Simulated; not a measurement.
## Optical constants of AlGaN₂

Method: DFT PBEsol, scalar-relativistic, plane waves, PAW. Plane waves to 420 eV; Γ-centred k mesh 8×8×6; Gaussian smearing of 0.01 eV. No spin polarisation.

Relaxed structure:
```
CELL_PARAMETERS angstrom
3.14258 0.00000 0.00000
0.00000 3.14258 0.00000
0.00000 0.00000 4.42321
ATOMIC_POSITIONS crystal
Al 0.50000 0.50000 0.50000
Ga 0.00000 0.00000 0.00000
N 0.50000 0.00000 0.73964
N 0.00000 0.50000 0.26036
```

Independent-particle response (no local fields, no excitons) on a 12×12×8 mesh, broadened by 0.1 eV. Light polarised along y.

(1) Tabulate n, κ, the reflectivity and the absorption coefficient against photon energy.

(2) Where is the highest local maximum of ε₂ between 0.3 and 12 eV?

(3) How do the static value and the gaps compare?

Results:

(1)
```tsv
E (eV)	n	κ	R	α (10⁵ cm⁻¹)
0.2	2.33	0.00	0.16	0.00
0.5	2.33	0.00	0.16	0.00
0.8	2.34	0.00	0.16	0.00
1.1	2.35	0.00	0.16	0.00
1.4	2.37	0.00	0.17	0.00
1.7	2.39	0.00	0.17	0.00
2.0	2.42	0.00	0.17	0.00
2.3	2.46	0.00	0.18	0.00
2.6	2.53	0.00	0.19	0.00
2.9	2.63	0.10	0.20	0.29
3.2	2.61	0.17	0.20	0.57
3.5	2.61	0.21	0.20	0.74
3.8	2.63	0.24	0.20	0.93
4.1	2.64	0.27	0.21	1.12
4.4	2.67	0.30	0.21	1.32
4.7	2.72	0.32	0.22	1.51
5.0	2.79	0.34	0.23	1.72
5.3	2.91	0.37	0.25	1.96
5.6	3.13	0.49	0.28	2.75
5.9	3.35	0.86	0.32	5.13
6.2	3.14	1.29	0.33	8.08
6.5	2.87	1.53	0.34	10.11
6.8	2.63	1.55	0.32	10.69
7.1	2.45	1.63	0.33	11.74
7.4	2.23	1.56	0.31	11.67
7.7	2.20	1.60	0.31	12.46
8.0	1.96	1.54	0.30	12.52
8.3	1.71	1.47	0.28	12.34
8.6	1.82	1.02	0.19	8.91
8.9	2.13	1.08	0.22	9.75
9.2	2.32	1.29	0.27	12.02
9.5	2.16	1.60	0.31	15.41
9.8	1.95	1.62	0.31	16.09
10.1	1.85	1.70	0.33	17.36
10.4	1.61	1.65	0.32	17.36
10.7	1.49	1.37	0.26	14.89
11.0	1.74	1.30	0.24	14.48
11.3	1.99	1.45	0.28	16.57
11.6	1.84	1.84	0.36	21.64
11.9	1.74	1.82	0.36	21.92
```

(2) At 6.5 eV, where ε₂ = 8.8.

(3) ε₁(0) = 5.42; on the self-consistent k mesh the Kohn–Sham gap is 2.78 eV and the least direct gap 2.78 eV.

Cost: 1 run of about 0.59 core-minutes, on Intel Xeon Platinum 8488C (Sapphire Rapids) (shared hosts).